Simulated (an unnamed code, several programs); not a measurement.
SrGaGeH (P3m1) from a database of computed structures, relaxed with PBE in the unnamed code (plane waves, PAW): it is trigonal, P3m1 (No. 156); conventional cell a = 4.257 Å, c = 4.998 Å, 19.61 Å³ an atom. Around Sr lie 3 H at 2.50 Å and 6 Ge at 3.28–3.74 Å; around Ga lie 1 H at 1.76 Å and 3 Ge at 2.53 Å; around Ge lie 3 Ga at 2.53 Å and 6 Sr at 3.28–3.74 Å; around H lie 1 Ga at 1.76 Å and 3 Sr at 2.50 Å. The cell was then scaled with its shape and fractional coordinates held, which makes it stiffer than a relaxed compression. Spin-unpolarised throughout; all numbers are computed.

```tsv
V (Å³/atom)	E (meV/atom)
18.432	12.56
19.608	0.00
20.196	2.71
20.785	10.14
```

Task: Pass a cubic E = c₀ + c₁u + c₂u² + c₃u³, with u = V − 19.755 Å³, through these points.

Result: c₀ = 0.18, c₁ = +2.420, c₂ = 7.852, c₃ = -0.7928 (meV and Å³).

Task: Where is the minimum, and what bulk modulus follows?

Result: dE/du = 0 at u = -0.151, so V₀ = 19.60 Å³. B = V₀ d²E/dV² = 19.60 × (2c₂ + 6c₃u) = 19.60 × 16.420 = 322 meV/Å³, and 1 meV/Å³ is 0.16022 GPa: 52 GPa. A third-order Birch-Murnaghan fit to all five points gives 19.60 Å³ and 51 GPa.

Task: Predict the energy and the pressure at the withheld volume, 19.020 Å³.

Result: With u = -0.735: E ≈ 2.96 meV and P = −dE/dV ≈ +1.67 GPa. The run gives 2.94 meV and, from its stress, +1.66 GPa.

Timing: 5 of the runs behind this (PBE single point; inputs of 4 atoms) took 2.8 to 3.2 s of wall time each (median 3 s), on 2 threads of Arm Neoverse V1. Launch command: `dft run input.yaml --threads 2 --pin off --max-ram 2764MiB --backend cpu --events-out ev --progress --plain --runs-dir out`. The hosts were shared with other jobs. The unnamed code was a development build.
